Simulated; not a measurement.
TiO2:

```xyz
12
Lattice="4.8127 0.0000 0.0000 0.0000 4.8719 0.0000 -0.8629 0.0000 4.9666" Properties=species:S:1:pos:R:3 pbc="T T T"
Ti    1.1513    0.2573    1.0586
Ti    3.2300    2.6932    1.4247
Ti    2.7985    4.6146    3.9080
Ti    0.7198    2.1787    3.5419
O    -0.4276    0.8622    4.2293
O     3.9459    3.2981    3.2206
O     4.3774    4.0097    0.7373
O     0.0039    1.5738    1.7460
O     1.7406    3.6911    2.3183
O     2.6406    1.2552    0.1650
O     2.2092    1.1808    2.6483
O     1.3092    3.6167    4.8016
```

The cell comes from a database or a generator and needn't be the stable form of this composition.

* Program: an electronic-structure code
* Task: relaxation of cell and atoms
* Functional: BLYP
* Potentials or basis: built-in PAW
* Cutoff: 420 eV (not typed: the program's choice for these potentials)
* k mesh: 5 × 5 × 5
* Occupations: fermi-dirac, width 0.05 eV
* Spin: no spin polarisation

At the start: volume 9.70 Å³/atom.

Question: How do energy, volume and symmetry change on relaxing?

Answer: It ends after 25 steps and the volume is 11.96 Å³/atom (+23.3 %); space group I4_1/amd (No. 141, to 0.05 Å).

The path:
| step | energy change (eV) | largest force (eV/Å) | volume (Å³) |
| --- | --- | --- | --- |
| 1 | 0.0000 | 0.1254 | 116.45 |
| 2 | -0.1312 | 0.1219 | 120.26 |
| 3 | -0.1405 | 0.1294 | 121.75 |
| 4 | -0.1694 | 0.1291 | 123.46 |
| 5 | -0.1779 | 0.0964 | 124.33 |
| 6 | -0.1946 | 0.1195 | 127.29 |
| 7 | -0.2747 | 0.2420 | 131.03 |
| 8 | -0.2569 | 0.3824 | 135.06 |
| 9 | -0.3171 | 0.0690 | 133.18 |
| 10 | -0.3195 | 0.0221 | 132.97 |
| 11 | -0.3195 | 0.0015 | 133.01 |
| 12 | -0.6171 | 0.0040 | 133.01 |
| 13 | -0.8037 | 0.0820 | 139.33 |
| 14 | -0.9456 | 0.4282 | 143.36 |
| 15 | -1.0542 | 0.1508 | 143.11 |
| 16 | -1.0772 | 0.0121 | 142.72 |
| 17 | -1.0786 | 0.0074 | 142.59 |
| 18 | -1.0786 | 0.0026 | 142.59 |
| 19 | -1.3245 | 0.0090 | 142.59 |
| 20 | -1.3645 | 0.0067 | 143.25 |
| 21 | -1.3652 | 0.0041 | 143.56 |
| 22 | -1.3654 | 0.0002 | 143.53 |
| 23 | -1.3737 | 0.0003 | 143.53 |
| 24 | -1.3742 | 0.0006 | 143.54 |
| 25 | -1.3742 | 0.0006 | 143.54 |

Final structure:
```
Ti O
1.0
     5.32844    0.00000   -0.87792
     0.00000    5.40115    0.00000
    -1.86134    0.00000    5.29411
Ti O
4 8
Cartesian
  0.8668 0.6745 1.1040
  3.5309 3.3751 0.6652
  2.6003 4.7266 3.3122
  -0.0638 2.0261 3.7510
  -1.3247 0.6759 4.4034
  3.8611 3.3764 2.6598
  4.7918 4.7253 0.0128
  -0.3940 2.0247 1.7564
  2.2701 4.7254 1.3173
  2.1277 2.0248 0.4519
  1.1970 0.6758 3.0989
  1.3394 3.3763 3.9643
```

Caveat: the volume moved by over 15 %; the plane-wave basis is chosen anew once the cell has moved, so the energies of steps on either side of that aren't comparable; the pressure holds a Pulay correction of +0.8 GPa for the finite cutoff; the PAW data sets come from PBE, with cores solved anew for the run's functional, which leaves a small shift of forces and pressure.

The BLYP cell relaxation behind this (12 atoms in its input) took 2.4 min on 4 threads of Arm Neoverse V2, with a peak memory of 0.69 GiB. Command: `dft run input.yaml --threads 4 --pin off --max-ram 11264MiB --backend cpu --events-out ev --progress --plain --runs-dir out`. The host was shared, and the program was a development build.
